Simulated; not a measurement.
# YbP (Fm-3m): a series of runs

The runs below take YbP through band structure, single point, equation of state, with LDA, PBEsol.

Everything below comes from runs of the program. Logs are shortened: lines on timing, memory, paths and dates and some standing lists are left out, and cuts for length are marked.

## (1) The structure

The structure is cubic, space group Fm-3m (No. 225). Conventional cell: a = 5.551 Å, b = 5.551 Å, c = 5.551 Å, α = 90.00°, β = 90.00°, γ = 90.00°. Yb (site symmetry m-3m) has 6 P at 2.78 Å as nearest neighbours. P (site symmetry m-3m) is surrounded by 6 Yb at 2.78 Å.

## (2) Band structure, LDA, collinear spin, ferromagnetic start

input.yaml reads:

```yaml
crystal:
  lattice:
    - [0.0, 2.77575, 2.77575]
    - [2.77575, 0.0, 2.77575]
    - [2.77575, 2.77575, 0.0]
  atoms:
    - { symbol: Yb, position: [0.5, 0.5, 0.5], spin: 1.0 }
    - { symbol: P, position: [0.0, 0.0, 0.0] }
hamiltonian:
  xc: lda
  pseudopotentials: { kind: paw }
magnetization:
  spin_polarized: true
kpoints:
  mp_grid: { grid: [8, 8, 8] }
  band_path:
    path:
      - [[0.0, 0.0, 0.0], [0.5, 0.0, 0.5], [0.5, 0.25, 0.75], [0.375, 0.375, 0.75], [0.0, 0.0, 0.0], [0.5, 0.5, 0.5], [0.625, 0.25, 0.625], [0.5, 0.25, 0.75], [0.5, 0.5, 0.5], [0.375, 0.375, 0.75]]
      - [[0.625, 0.25, 0.625], [0.5, 0.0, 0.5]]
    npoints: 14
scf:
  occupations: { method: fermi_dirac, width: 0.05 }
  n_extra_bands: 6
output:
  forces: true
  stress: true
  eigenvalues: true
  fatbands: true
```

Potentials or basis: built-in PAW.

On the command line:

```
$ dft run input.yaml --threads 2 --pin off --max-ram 5632MiB --backend cpu --events-out ev --progress --plain --runs-dir out
```

Log:

```text
Warning: where an SCF of this run starts from atoms to list the orders of its open shells, Yb (site 0, from 0) starts with 0.44 μB on its 4f shell and 0.44 μB on its 5d shell, in the place of the 1.00 μB that the deck gives it: its open shells can hold no more by Hund's first rule. To start from spheres of the given moment, type scf.initial_density.shell_occupations: []
Warning: RAYON_NUM_THREADS=2 ignored (pool sized by the plan → 2); use --threads N
Yb: projections on atomic orbitals take those of the free atom [Kr 4d10] 4f14 5s2 5p6 5d0 6s2, of charge +0.00 (hamiltonian.pseudopotentials.projection_atoms); the dataset's partial waves leave at most 1.5e-4 of an orbital's norm unspanned inside its sphere
scf.n_extra_bands = 6 over 15 filled bands (N_el = 29.0): the run solves 21 bands
Engine: dft, x86_64-unknown-linux-gnu
Pseudopotentials: kind: paw
Pseudopotential: Yb, paw, valence charge 24, recommended cutoff 420 eV (normal), Yb.paw
Pseudopotential: P, paw, valence charge 5, recommended cutoff 420 eV (normal), P.paw
Functional definition: SPW92
  exchange = slater_x
  correlation = pw_c
Crystal: 2 atoms, lattice volume = 42.773 Å³
Basis set: ecut = 420 eV, 869 PW (Γ)
Bands: 21, of which v1, the nominal top of the filled ones, is band 15 counted from 1 (14 counted from 0)
Symmetry: 48 space group operations
Space group: Fm-3m (ITA 225), of the structure as read, at distance tolerance 3.5e-5 Å
Magnetic group: BNS 225.116 (UNI 1618), of the structure as read, at distance tolerance 3.5e-5 Å
k-points: 29 of 512
Non-local potential: Yb, projectors of the file, l = 0: 3, l = 1: 2, l = 2: 2, l = 3: 3
Non-local potential: P, projectors of the file, l = 0: 2, l = 1: 2, l = 2: 2
PAW form: soft (Blöchl's): semilocal exchange-correlation on the pseudo side does not see the compensation charge
PAW frozen core: Yb, regenerated for the run's functional, and the local potential with it (the file was generated under x = pbe(κ = 0.804, μ = 0.2195149727645171), c = pbe(β = 0.06672455060314922))
PAW frozen core: P, regenerated for the run's functional, and the local potential with it (the file was generated under x = pbe(κ = 0.804, μ = 0.2195149727645171), c = pbe(β = 0.06672455060314922))
PAW one-centre angular grid: Yb, 590 points (default); XC on 64 Gauss nodes
PAW one-centre angular grid: P, 110 points (default); XC on 64 Gauss nodes
Initial density: superposition of atomic densities (chi_scale 0.1, normalization cell)
Starting moments: Σ|m| = 1 μB on 1 of 2 sites
Initial wavefunctions: pseudopotential atomic-orbital guess
Functional: x = slater, c = lda
SCF iter   1: F=—  HF=-14289.386438 eV  |F-HF|=—  |Δ(HF+E_count)|=         —  Δρ=4.29e-2 (↑4.29e-2 ↓1.59e-2)  dr2=1.37e0  dr2_m=1.70e-1  M=0.249 μB ∫|m|=0.249 μB  β_m=0.30  ethr=3.10e-3  ⟨swp⟩=5.7  Hψ=6212  notcnv=0  defer=4
Mixer restart at iter 1: flushing history
preconditioner: auto → Kerker (q_TF=auto, 2.557 Å⁻¹)  [metal: Δε(μ)=0.017 eV  Ē_g=12.083 eV  σ=0.050 eV  W_gap=0.08  n_scr=14 (ndim 8)  ℏωp=29.5 eV  f_vac=0.000  D(μ)=3.33/eV (n_scr^D=26)]
spin=Collinear: Kerker preconditioning applied to the charge; magnetization (m = ρ↑ − ρ↓) channel mixes plain (no charge-response kernel on spin).
SCF iter   2: F=—  HF=-14289.325618 eV  |F-HF|=—  |Δ(HF+E_count)|=   6.08e-2  Δρ=2.60e-2 (↑2.60e-2 ↓1.42e-2)  dr2=4.94e-1  dr2_m=1.03e-1  M=0.214 μB ∫|m|=0.214 μB  β_m=0.45  ethr=3.10e-3  ⟨swp⟩=2.9  Hψ=2525  notcnv=0  defer=71
SCF iter   3: F=—  HF=-14289.268012 eV  |F-HF|=—  |Δ(HF+E_count)|=   5.76e-2  Δρ=1.90e-2 (↑1.90e-2 ↓7.78e-3)  dr2=3.28e-1  dr2_m=1.94e-2  M=0.177 μB ∫|m|=0.177 μB  β_m=0.43  ethr=1.70e-3  ⟨swp⟩=2.7  Hψ=2441  notcnv=0  defer=76
SCF iter   4: F=—  HF=-14289.208977 eV  |F-HF|=—  |Δ(HF+E_count)|=   5.90e-2  Δρ=3.65e-3 (↑3.65e-3 ↓3.36e-3)  dr2=8.07e-3  dr2_m=2.70e-3  M=0.098 μB ∫|m|=0.098 μB  β_m=0.71  ethr=1.13e-3  ⟨swp⟩=3.2  Hψ=2497  notcnv=0  defer=75
SCF iter   5: F=—  HF=-14289.208392 eV  |F-HF|=—  |Δ(HF+E_count)|=   5.85e-4  Δρ=3.30e-3 (↑8.41e-4 ↓3.30e-3)  dr2=3.67e-3  dr2_m=8.35e-4  M=0.058 μB ∫|m|=0.058 μB  β_m=0.86  ethr=2.78e-5  ⟨swp⟩=2.4  Hψ=2895  notcnv=0  defer=74
SCF iter   6: F=—  HF=-14289.211231 eV  |F-HF|=—  |Δ(HF+E_count)|=   2.84e-3  Δρ=2.05e-3 (↑9.10e-4 ↓2.05e-3)  dr2=8.40e-4  dr2_m=8.14e-4  M=0.047 μB ∫|m|=0.047 μB  β_m=0.92  ethr=1.26e-5  ⟨swp⟩=2.2  Hψ=2026  notcnv=0  defer=74
SCF iter   7: F=—  HF=-14289.211865 eV  |F-HF|=—  |Δ(HF+E_count)|=   6.34e-4  Δρ=1.33e-3 (↑1.22e-3 ↓1.33e-3)  dr2=8.88e-5  dr2_m=6.28e-4  M=0.036 μB ∫|m|=0.036 μB  β_m=0.96  ethr=2.90e-6  ⟨swp⟩=2.0  Hψ=2048  notcnv=0  defer=74
SCF iter   8: F=—  HF=-14289.211805 eV  |F-HF|=—  |Δ(HF+E_count)|=   5.97e-5  Δρ=8.48e-4 (↑8.48e-4 ↓5.95e-4)  dr2=2.94e-5  dr2_m=2.00e-4  M=0.020 μB ∫|m|=0.020 μB  β_m=0.93  ethr=3.06e-7  ⟨swp⟩=3.0  Hψ=2533  notcnv=0  defer=74
SCF iter   9: F=—  HF=-14289.211715 eV  |F-HF|=—  |Δ(HF+E_count)|=   8.97e-5  Δρ=4.29e-4 (↑8.91e-5 ↓4.29e-4)  dr2=1.04e-4  dr2_m=1.30e-5  M=-0.004 μB ∫|m|=0.004 μB  β_m=0.99  ethr=1.01e-7  ⟨swp⟩=2.5  Hψ=2267  notcnv=0  defer=74
SCF iter  10: F=—  HF=-14289.211802 eV  |F-HF|=—  |Δ(HF+E_count)|=   8.63e-5  Δρ=8.45e-5 (↑8.45e-5 ↓4.27e-5)  dr2=7.05e-6  dr2_m=1.89e-7  M=0.002 μB ∫|m|=0.002 μB  β_m=0.99  ethr=1.01e-7  ⟨swp⟩=2.6  Hψ=2321  notcnv=0  defer=74
SCF iter  11: F=—  HF=-14289.211804 eV  |F-HF|=—  |Δ(HF+E_count)|=   2.75e-6  Δρ=2.06e-5 (↑9.89e-6 ↓2.06e-5)  dr2=9.59e-8  dr2_m=7.83e-8  M=0.000 μB ∫|m|=0.000 μB  β_m=1.00  ethr=2.43e-8  ⟨swp⟩=2.1  Hψ=2148  notcnv=0  defer=74
SCF iter  12: F=—  HF=-14289.211805 eV  |F-HF|=—  |Δ(HF+E_count)|=   2.80e-7  Δρ=9.63e-6 (↑9.63e-6 ↓2.59e-6)  dr2=5.83e-8  dr2_m=5.49e-9  M=-0.000 μB ∫|m|=0.000 μB  β_m=1.00  ethr=3.31e-10  ⟨swp⟩=2.5  Hψ=2176  notcnv=0  defer=74
SCF iter  13: F=-14289.211805 eV  HF=-14289.211805 eV  |F-HF|=4.16e-8  |Δ(HF+E_count)|=   1.12e-7  Δρ=3.69e-6 (↑3.69e-6 ↓3.32e-6)  dr2=2.03e-8  dr2_m=1.46e-11  M=0.000 μB ∫|m|=0.000 μB  ethr=2.01e-10  ⟨swp⟩=10.7  Hψ=7272  notcnv=0
SCF 1 converged in 13 iterations: F = -14289.211805 eV  dr2 = 2.03e-8
WARN: the starting moments were not kept: the SCF closed with an absolute magnetisation of 4.0e-5 μB, where they sum to 1 μB in size (1 site). That is at most 0.1 of that sum. Measured as dr2_m measures the in/out step, that magnetisation stands 3.2e-9 eV from none, at or under the dr2_threshold of 1.0e-7 eV: it is no larger than a step whose dr2_m would equal this threshold. The system may hold no moment; this SCF shows only that its start led to no more than that. To try another start: raise the starting moments (crystal.atoms[].spin, magnetization.per_species, magnetization.initial_magnetization, or on a non-collinear deck that types none of these the spinor_matrix: blocks that start its atoms; where the total moment is fixed, keep their sum and leave initial_magnetization as it is; typed ones take the place of any that the run laid by itself, positive ones on a crystal's lanthanoids without a Hubbard term where scf.initial_density.shell_occupations: [] is typed) or, if the notice of its spin-set hold's release reads "site moments contracting" or "site moments show no strong build", lengthen the hold (scf.mixing.spin_hold: { on: { confirm: 4 } }). Each may lead to a state that holds a moment. A second SCF, from the converged charge density, with the starting moments and any scf.initial_density.shell_occupations laid on it anew, would have followed, and was not run: the deck does not ask for one (magnetization.retry_lost_moments is false, the default). To let it run, set magnetization.retry_lost_moments: true and run the deck again, where that key's refused combinations let it; where memory then withholds it, that run's warning says so.
NSCF: frozen V_eff on 142 k-points
SCF converged after 13 iterations
Magnetization: 0.0000 μB (14.5000 up, 14.5000 down)
Absolute magnetization: 0.0000 μB (∫|ρ↑−ρ↓|, with the PAW one-centre terms)
Spin contamination: 0.0000 ħ² per cell (⟨S²⟩ above its minimum at these occupations)
Per-site moments (μB) at R_I (Å): [(3.7835950194192344e-5, 1.1449968750000001), (1.6140957085134168e-6, 1.1449968750000001)]
Free energy (F): -14289.211805 eV
Harris-Foulkes:  -14289.211805 eV  (|F-HF|=4.16e-8)
Internal energy: -14289.180209 eV  (E = F + TS)
E sigma→0 (E₀):  -14289.196007 eV
Entropy (-TS):   -0.031596 eV (-15.798 meV/atom)
Fermi energy:    11.092683 eV
--- Per-component energies (eV) ---
  E_band       = 49.072939
  E_kinetic    = 436.065445
  E_local      = -6210.314504  (includes V_loc(G=0)·N_el)
  E_nonlocal   = 571.790422
  E_hartree    = 2699.550307
  E_xc         = -228.480650
  E_vxc        = -270.855375  (∫ρ·V_xc dr)
  E_paw        = -7647.250995  (= ΣΔE_a)
  E_vpaw       = 123.271683  (= ΣTr[D̂ρ^β])
  E_aug_tail   = 0.000005  (compensation charges beyond the density's cutoff)
  E_ewald      = -3912.841356
  E_core_change = 2.301117  (= ΣΔE_core)
  E_smearing   = -0.031596  (= −TS)
  E_closure    = -0.000000  (closes the sum)
  Σ components = -14289.211805   (vs F -14289.211805, Δ=0.00e0)
--- Forces (eV/Å), atoms counted from 1 ---
  atom   1  Yb     0.00000000    -0.00000000    -0.00000000
  atom   2  P     -0.00000000     0.00000000     0.00000000
  max |Σ_I F_I| component: 9.58e-29 eV/Å
--- Stress (GPa, compression-positive) ---
       -3.873748       0.000000       0.000000
        0.000000      -3.873748       0.000000
        0.000000       0.000000      -3.873748
  P = ⅓ Tr σ = -3.8737 GPa (-38.737 kbar)
--- Band table (eV; the first three rows and the last of 58) ---
  k-point 0 ↑: bands = ["-39.7773", "-11.9020", "-11.9020", "-11.9020", "0.8276", "10.3223", "10.3223", "10.3223", "10.7203", "10.7727", "10.7727", "10.7727", "12.6178", "12.6178", "12.6178", "13.8510", "13.8510", "13.8510", "14.8028", "14.8028", "16.0925"]
  k-point 1 ↑: bands = ["-39.7761", "-11.9405", "-11.9057", "-11.9057", "1.0467", "10.0998", "10.2955", "10.2955", "10.7226", "10.7582", "10.7582", "10.7731", "11.5529", "11.9271", "11.9271", "14.2269", "14.2269", "14.2335", "15.7608", "15.7608", "17.0835"]
  k-point 2 ↑: bands = ["-39.7734", "-12.0313", "-11.9147", "-11.9147", "1.6385", "8.9787", "10.1789", "10.1789", "10.7161", "10.7286", "10.7286", "10.7742", "10.8686", "11.1248", "11.1248", "14.5841", "15.0751", "15.0751", "17.5963", "17.5963", "18.7567"]
  k-point 28 ↓: bands = ["-39.7671", "-12.0480", "-12.0480", "-11.9939", "2.5013", "9.1468", "9.3283", "9.3283", "10.6757", "10.6757", "10.7047", "10.7180", "10.7180", "10.8023", "10.8745", "15.4025", "15.4025", "15.9533", "18.3138", "18.3788", "21.8304"]
```

Wall time 6.1 s (2 threads of AMD EPYC 7R43 (Zen 3), shared host); peak memory 0.42 GiB.

What came out:

```yaml
Free_energy: -14289.2118 eV
Pressure: -3.9 GPa
Band_gap_on_the_k_mesh: none (metal or under the smearing width)
Net_moment: 0.00 μB per cell
Absolute_moment: 0.00 μB per cell
```

Levels at the corners of the path, in eV from the Fermi level:
Spin up:
| point | band 11 | band 12 | band 13 | band 14 | band 15 | band 16 | band 17 | band 18 | band 19 | band 20 |
| --- | --- | --- | --- | --- | --- | --- | --- | --- | --- | --- |
| Γ | -0.32 | -0.32 | 1.53 | 1.53 | 1.53 | 2.76 | 2.76 | 2.76 | 3.71 | 3.71 |
| X | -0.38 | -0.38 | -0.29 | 0.47 | 0.47 | 0.49 | 4.44 | 5.08 | 7.26 | 7.26 |
| W | -0.39 | -0.37 | -0.37 | -0.29 | -0.22 | 4.31 | 4.31 | 4.86 | 7.22 | 7.29 |
| K | -0.39 | -0.38 | -0.35 | -0.29 | -0.05 | 2.51 | 5.78 | 6.43 | 6.62 | 6.88 |
| Γ | -0.32 | -0.32 | 1.53 | 1.53 | 1.53 | 2.76 | 2.76 | 2.76 | 3.71 | 3.71 |
| L | -0.42 | -0.38 | -0.38 | -0.32 | -0.30 | 4.97 | 6.10 | 6.15 | 6.15 | 8.30 |
| U | -0.39 | -0.38 | -0.35 | -0.29 | -0.05 | 2.51 | 5.78 | 6.43 | 6.62 | 6.88 |
| W | -0.39 | -0.37 | -0.37 | -0.29 | -0.22 | 4.31 | 4.31 | 4.86 | 7.22 | 7.29 |
| L | -0.42 | -0.38 | -0.38 | -0.32 | -0.30 | 4.97 | 6.10 | 6.15 | 6.15 | 8.30 |
| K | -0.39 | -0.38 | -0.35 | -0.29 | -0.05 | 2.51 | 5.78 | 6.43 | 6.62 | 6.88 |
| U | -0.39 | -0.38 | -0.35 | -0.29 | -0.05 | 2.51 | 5.78 | 6.43 | 6.62 | 6.88 |
| X | -0.38 | -0.38 | -0.29 | 0.47 | 0.47 | 0.49 | 4.44 | 5.08 | 7.26 | 7.26 |
Spin down:
| point | band 12 | band 13 | band 14 | band 15 | band 16 | band 17 | band 18 | band 19 |
| --- | --- | --- | --- | --- | --- | --- | --- | --- |
| Γ | -0.32 | 1.53 | 1.53 | 1.53 | 2.76 | 2.76 | 2.76 | 3.71 |
| X | -0.38 | -0.29 | 0.47 | 0.47 | 0.49 | 4.44 | 5.08 | 7.26 |
| W | -0.37 | -0.37 | -0.29 | -0.22 | 4.31 | 4.31 | 4.86 | 7.22 |
| K | -0.38 | -0.35 | -0.29 | -0.05 | 2.51 | 5.78 | 6.43 | 6.62 |
| Γ | -0.32 | 1.53 | 1.53 | 1.53 | 2.76 | 2.76 | 2.76 | 3.71 |
| L | -0.38 | -0.38 | -0.32 | -0.30 | 4.97 | 6.10 | 6.15 | 6.15 |
| U | -0.38 | -0.35 | -0.29 | -0.05 | 2.51 | 5.78 | 6.43 | 6.62 |
| W | -0.37 | -0.37 | -0.29 | -0.22 | 4.31 | 4.31 | 4.86 | 7.22 |
| L | -0.38 | -0.38 | -0.32 | -0.30 | 4.97 | 6.10 | 6.15 | 6.15 |
| K | -0.38 | -0.35 | -0.29 | -0.05 | 2.51 | 5.78 | 6.43 | 6.62 |
| U | -0.38 | -0.35 | -0.29 | -0.05 | 2.51 | 5.78 | 6.43 | 6.62 |
| X | -0.38 | -0.29 | 0.47 | 0.47 | 0.49 | 4.44 | 5.08 | 7.26 |

Caveat: spin-orbit coupling is left out, which moves the levels of the heavy elements; without U or exact exchange the f levels are misplaced, which can close gaps and shift moments and volumes; the PAW data sets come from PBE, with cores solved anew for the run's functional, which leaves a small shift of forces and pressure; the starting moments weren't kept. The state reached can hang on the start; a lower one may exist.

## (3) Single point, LDA, collinear spin, ferromagnetic start, 20.10 Å³/atom (volume scaled by 0.94)

input.yaml reads:

```yaml
crystal:
  lattice:
    - [0.0, 2.7190861413, 2.7190861413]
    - [2.7190861413, 0.0, 2.7190861413]
    - [2.7190861413, 2.7190861413, 0.0]
  atoms:
    - { symbol: Yb, position: [0.5, 0.5, 0.5], spin: 1.0 }
    - { symbol: P, position: [0.0, 0.0, 0.0] }
hamiltonian:
  xc: lda
  pseudopotentials: { kind: paw }
magnetization:
  spin_polarized: true
kpoints:
  mp_grid: { grid: [8, 8, 8] }
scf:
  occupations: { method: fermi_dirac, width: 0.05 }
output:
  forces: true
  stress: true
  eigenvalues: true
  write_density: true
  write_potential: true
  elf: true
  volumetric_format: npy
```

Potentials or basis: built-in PAW.

On the command line:

```
$ dft run input.yaml --threads 2 --pin off --max-ram 5632MiB --backend cpu --events-out ev --progress --plain --runs-dir out
```

Wall time 2.9 s (2 threads of AMD EPYC 7R43 (Zen 3), shared host); peak memory 0.42 GiB.

Results (log left out):

- Free energy: -14289.2399 eV
- Pressure: 0.6 GPa
- Band gap on the k mesh: none (metal or under the smearing width)
- Net moment: 0.00 μB per cell
- Absolute moment: 0.00 μB per cell

Caveat: spin-orbit coupling is left out, which moves the levels of the heavy elements; without U or exact exchange the f levels are misplaced, which can close gaps and shift moments and volumes; the PAW data sets come from PBE, with cores solved anew for the run's functional, which leaves a small shift of forces and pressure; the starting moments weren't kept.

## (4) Single point, LDA, collinear spin, ferromagnetic start, 20.53 Å³/atom (volume scaled by 0.96)

input.yaml reads:

```yaml
crystal:
  lattice:
    - [0.0, 2.7382352661, 2.7382352661]
    - [2.7382352661, 0.0, 2.7382352661]
    - [2.7382352661, 2.7382352661, 0.0]
  atoms:
    - { symbol: Yb, position: [0.5, 0.5, 0.5], spin: 1.0 }
    - { symbol: P, position: [0.0, 0.0, 0.0] }
hamiltonian:
  xc: lda
  pseudopotentials: { kind: paw }
magnetization:
  spin_polarized: true
kpoints:
  mp_grid: { grid: [8, 8, 8] }
scf:
  occupations: { method: fermi_dirac, width: 0.05 }
output:
  forces: true
  stress: true
  eigenvalues: true
```

On the command line:

```
$ dft run input.yaml --threads 2 --pin off --max-ram 5632MiB --backend cpu --events-out ev --progress --plain --runs-dir out
```

It took 2.7 s on 2 threads of AMD EPYC 7R43 (Zen 3), shared host; peak memory 0.42 GiB.

It converged, with:

```yaml
Free_energy: -14289.2386 eV
Pressure: -1.0 GPa
Band_gap_on_the_k_mesh: none (metal or under the smearing width)
Net_moment: 0.00 μB per cell
Absolute_moment: 0.00 μB per cell
```

Caveat: spin-orbit coupling is left out, which moves the levels of the heavy elements; without U or exact exchange the f levels are misplaced, which can close gaps and shift moments and volumes; the PAW data sets come from PBE, with cores solved anew for the run's functional, which leaves a small shift of forces and pressure; the starting moments weren't kept.

## (5) Single point, LDA, collinear spin, ferromagnetic start, 20.96 Å³/atom (volume scaled by 0.98)

Edit input.yaml of step 4 so:

```diff
@@ -2,5 +2,5 @@
   lattice:
-    - [0.0, 2.7382352661, 2.7382352661]
-    - [2.7382352661, 0.0, 2.7382352661]
-    - [2.7382352661, 2.7382352661, 0.0]
+    - [0.0, 2.757120244, 2.757120244]
+    - [2.757120244, 0.0, 2.757120244]
+    - [2.757120244, 2.757120244, 0.0]
   atoms:
```

On the command line:

```
$ dft run input.yaml --threads 2 --pin off --max-ram 5632MiB --backend cpu --events-out ev --progress --plain --runs-dir out
```

Run time: 2.5 s. Hardware: 2 threads of AMD EPYC 7R43 (Zen 3), shared host; peak memory 0.41 GiB.

It converged, with:

```yaml
Free_energy: -14289.2290 eV
Pressure: -2.5 GPa
Band_gap_on_the_k_mesh: none (metal or under the smearing width)
Net_moment: 0.00 μB per cell
Absolute_moment: 0.00 μB per cell
```

Caveat: spin-orbit coupling is left out, which moves the levels of the heavy elements; without U or exact exchange the f levels are misplaced, which can close gaps and shift moments and volumes; the PAW data sets come from PBE, with cores solved anew for the run's functional, which leaves a small shift of forces and pressure; the starting moments weren't kept.

## (6) Single point, LDA, collinear spin, ferromagnetic start, 21.39 Å³/atom

Edit input.yaml of step 5 so:

```diff
@@ -2,5 +2,5 @@
   lattice:
-    - [0.0, 2.757120244, 2.757120244]
-    - [2.757120244, 0.0, 2.757120244]
-    - [2.757120244, 2.757120244, 0.0]
+    - [0.0, 2.77575, 2.77575]
+    - [2.77575, 0.0, 2.77575]
+    - [2.77575, 2.77575, 0.0]
   atoms:
```

Potentials or basis: built-in PAW.

On the command line:

```
$ dft run input.yaml --threads 2 --pin off --max-ram 5632MiB --backend cpu --events-out ev --progress --plain --runs-dir out
```

Wall time 2.8 s (2 threads of AMD EPYC 7R43 (Zen 3), shared host); peak memory 0.42 GiB.

The run converged. Its results:

- Free energy: -14289.2118 eV
- Pressure: -3.9 GPa
- Band gap on the k mesh: none (metal or under the smearing width)
- Net moment: 0.00 μB per cell
- Absolute moment: 0.00 μB per cell

Caveat: spin-orbit coupling is left out, which moves the levels of the heavy elements; without U or exact exchange the f levels are misplaced, which can close gaps and shift moments and volumes; the PAW data sets come from PBE, with cores solved anew for the run's functional, which leaves a small shift of forces and pressure; the starting moments weren't kept.

[end of part 1 of 2]
